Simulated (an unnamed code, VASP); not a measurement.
**One calculation of CaF3, two programs**

The input INCAR:

```
SYSTEM = CaF3
  ALGO = Normal
  EDIFF = 1E-6
  ENCUT = 520
  GGA = PS
  ISIF = 2
  ISMEAR = -1
  LASPH = .TRUE.
  LCHARG = .FALSE.
  LREAL = .FALSE.
  LWAVE = .FALSE.
  NBANDS = 24
  NELM = 100
  PREC = Accurate
  SIGMA = 0.05
```

KPOINTS

```
k-points
0
G
  10 10 10
  0 0 0
```

POSCAR

```
CaF3
1.0
   -1.8994070000      1.8994070000      3.2226830000
    1.8994070000     -1.8994070000      3.2226830000
    1.8994070000      1.8994070000     -3.2226830000
Ca F
1 3
Direct
    0.0000000000      0.0000000000      0.0000000000
    0.5000000000      0.5000000000      0.0000000000
    0.2500000000      0.7500000000      0.5000000000
    0.7500000000      0.2500000000      0.5000000000
```

Contents of input.yaml:

```yaml
crystal:
  lattice:
    - [-1.899407, 1.899407, 3.222683]
    - [1.899407, -1.899407, 3.222683]
    - [1.899407, 1.899407, -3.222683]
  atoms:
    - { symbol: Ca, position: [0.0, 0.0, 0.0] }
    - { symbol: F, position: [0.5, 0.5, 0.0] }
    - { symbol: F, position: [0.25, 0.75, 0.5] }
    - { symbol: F, position: [0.75, 0.25, 0.5] }
kpoints:
  mp_grid: { grid: [10, 10, 10] }
scf:
  occupations: { method: fermi_dirac, width: 0.05 }
hamiltonian:
  xc: pbesol
  pseudopotentials: { kind: all_electron, lapw: { basis_error: 0.001 } }
output:
  forces: true
  stress: true
  eigenvalues: true
  populations: true
```

The cell comes from a database or a generator and needn't be the stable form of this composition.

Alike in both runs: task single point; functional PBEsol; k mesh 10 × 10 × 10; occupations fermi-dirac, width 0.05 eV; no spin polarisation.

```csv
,VASP,unnamed code
version,VASP 6.6.1,unnamed code
potentials or method,"VASP PAW PBE potentials, release 64 (Ca_sv, F)","all-electron LAPW, scalar-relativistic"
plane-wave cutoff (eV),520,see its input
```

VASP gave:

| Item | Value |
| --- | --- |
| gap on the k mesh at the Fermi level (eV) | none |
| pressure (GPa) | -3.7 |
| largest component of the traceless stress (GPa) | 0.76 |

Task: Estimate the unnamed code's values.

Result: gap on the k mesh at the Fermi level (eV): none; pressure (GPa): -3.6; largest component of the traceless stress (GPa): 0.79.

A gap of «none» marks a metal or a gap that the smearing closes. The unnamed code ran all-electron here, so the differences hold the error of VASP's frozen core and of both bases.

Caveats: an odd number of electrons without spin polarisation forces a metal; a magnetic or distorted state may lie lower; the PAW data sets were made with another functional, which shifts forces and pressure a little (VASP).

How long it took:

|  | VASP | unnamed code |
| --- | --- | --- |
| wall time | not given | 26 s |
| run on | 1 core | 2 threads |
| processor | Intel Xeon 6975P-C (Granite Rapids) | Arm Neoverse V1 |
| launch command | `mpirun -np 1 vasp_std > vasp.out` | `dft run input.yaml --threads 2 --pin off --max-ram 8192MiB --backend cpu --events-out ev --progress --plain --runs-dir out` |

Each time is that of a single run on a host shared with other jobs, which can slow it. A run may also have computed things that aren't shown. The unnamed code was a development build.
